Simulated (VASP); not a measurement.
A run of VASP 6.6.1 is set up as follows.

The input POSCAR:

```
SiC
1.0
    0.0000000000      2.1790000000      2.1790000000
    2.1790000000      0.0000000000      2.1790000000
    2.1790000000      2.1790000000      0.0000000000
Si C
1 1
Direct
    0.0000000000      0.0000000000      0.0000000000
    0.7500000000      0.7500000000      0.7500000000
```

Contents of INCAR.step1:

```
ALGO = Normal
EDIFF = 1E-5
ENCUT = 520
GGA = PE
ISIF = 2
ISMEAR = 0
KPAR = 4
LASPH = T
LCHARG = F
LREAL = F
LWAVE = T
NELM = 80
PREC = Accurate
SIGMA = 0.02
```

The input INCAR.step2:

```
AEXX = 0.25
ALGO = Normal
EDIFF = 1E-7
ENCUT = 520
GGA = PE
HFRCUT = -1
ISIF = 2
ISMEAR = 0
ISTART = 1
KPAR = 4
LASPH = T
LCHARG = F
LHFCALC = T
LREAL = F
LWAVE = F
NELM = 80
PREC = Accurate
PRECFOCK = Fast
SIGMA = 0.02
```

File KPOINTS:

```
k-points
0
Gamma
  8 8 8
```

Contents of KPOINTS_OPT:

```
path GXWKGLUWLK,UX
8
line-mode
reciprocal
 0.0000000000  0.0000000000  0.0000000000  G
 0.5000000000  0.0000000000  0.5000000000  X

 0.5000000000  0.0000000000  0.5000000000  X
 0.5000000000  0.2500000000  0.7500000000  W

 0.5000000000  0.2500000000  0.7500000000  W
 0.3750000000  0.3750000000  0.7500000000  K

 0.3750000000  0.3750000000  0.7500000000  K
 0.0000000000  0.0000000000  0.0000000000  G

 0.0000000000  0.0000000000  0.0000000000  G
 0.5000000000  0.5000000000  0.5000000000  L

 0.5000000000  0.5000000000  0.5000000000  L
 0.6250000000  0.2500000000  0.6250000000  U

 0.6250000000  0.2500000000  0.6250000000  U
 0.5000000000  0.2500000000  0.7500000000  W

 0.5000000000  0.2500000000  0.7500000000  W
 0.5000000000  0.5000000000  0.5000000000  L

 0.5000000000  0.5000000000  0.5000000000  L
 0.3750000000  0.3750000000  0.7500000000  K

 0.6250000000  0.2500000000  0.6250000000  U
 0.5000000000  0.0000000000  0.5000000000  X
```

Potentials or basis: VASP PAW PBE potentials, release 64 (Si, C).

Launch:

```bash
$ cat potpaw_PBE.64/Si/POTCAR potpaw_PBE.64/C/POTCAR > POTCAR
$ cp INCAR.step1 INCAR
$ mpirun -np 4 vasp_std > vasp.out
$ cp INCAR.step2 INCAR
$ mpirun -np 4 vasp_std > vasp.out
```

Task: Estimate the band gap on the k mesh.

Result: 2.95 eV, indirect (least direct gap 6.47 eV).

Task: Estimate the band gap along the path.

Result: 2.95 eV, indirect (least direct gap 6.47 eV).

Task: Estimate the pressure.

Result: -2.0 GPa.

Levels at the corners of the path, in eV from the valence-band top:
| point | band 1 | band 2 | band 3 | band 4 | band 5 | band 6 | band 7 | band 8 |
| --- | --- | --- | --- | --- | --- | --- | --- | --- |
| Γ | -17.04 | 0.00 | 0.00 | 0.00 | 8.28 | 9.33 | 9.33 | 9.33 |
| X | -11.63 | -8.59 | -3.51 | -3.51 | 2.95 | 6.11 | 16.72 | 16.75 |
| X | -11.63 | -8.59 | -3.51 | -3.51 | 2.95 | 6.11 | 16.72 | 16.74 |
| W | -11.38 | -7.73 | -5.49 | -5.10 | 7.10 | 11.69 | 11.81 | 11.81 |
| W | -11.38 | -7.73 | -5.49 | -5.10 | 7.10 | 11.69 | 11.81 | 11.81 |
| K | -11.63 | -8.01 | -6.08 | -2.86 | 4.83 | 9.84 | 14.30 | 15.00 |
| K | -11.63 | -8.01 | -6.08 | -2.86 | 4.83 | 9.84 | 14.30 | 14.98 |
| Γ | -17.04 | 0.00 | 0.00 | 0.00 | 8.28 | 9.33 | 9.33 | 9.33 |
| Γ | -17.04 | 0.00 | 0.00 | 0.00 | 8.28 | 9.33 | 9.33 | 9.33 |
| L | -13.19 | -9.41 | -1.16 | -1.16 | 7.38 | 9.23 | 9.23 | 12.32 |
| L | -13.19 | -9.41 | -1.16 | -1.16 | 7.38 | 9.23 | 9.23 | 12.32 |
| U | -11.63 | -8.01 | -6.08 | -2.86 | 4.83 | 9.84 | 14.30 | 15.00 |
| U | -11.63 | -8.01 | -6.08 | -2.86 | 4.83 | 9.84 | 14.30 | 14.99 |
| W | -11.38 | -7.73 | -5.49 | -5.10 | 7.10 | 11.69 | 11.81 | 11.81 |
| W | -11.38 | -7.73 | -5.49 | -5.10 | 7.10 | 11.69 | 11.81 | 11.81 |
| L | -13.19 | -9.41 | -1.16 | -1.16 | 7.38 | 9.23 | 9.23 | 12.32 |
| L | -13.19 | -9.41 | -1.16 | -1.16 | 7.38 | 9.23 | 9.23 | 12.32 |
| K | -11.63 | -8.01 | -6.08 | -2.86 | 4.83 | 9.84 | 14.30 | 14.99 |
| U | -11.63 | -8.01 | -6.08 | -2.86 | 4.83 | 9.84 | 14.30 | 14.98 |
| X | -11.63 | -8.59 | -3.51 | -3.51 | 2.95 | 6.11 | 16.72 | 16.81 |

Caveat: the PAW data sets were made with another functional, which shifts forces and pressure a little.

**Experimental background.**

From “Insight into the structural, elastic and electronic properties of a new orthorhombic 6O-SiC polytype”, 2020, pmc:7200658, for a bulk crystal of SiC: band gap 2.4 eV (indirect).

Measured gap of SiC: 2.4 eV (indirect; quoted in “Insight into the structural, elastic and electronic properties of a new orthorhombic 6O-SiC polytype”, 2020, pmc:7200658). This calculation gives 2.95 eV (+0.55 eV). The value is that of PBE0, without temperature or zero-point motion.

Cost: the PBE0 band structure behind this (2 atoms in its input) took 4.6 min of wall time on 4 MPI ranks of Intel Xeon Platinum 8488C (Sapphire Rapids). The host was shared with other jobs.
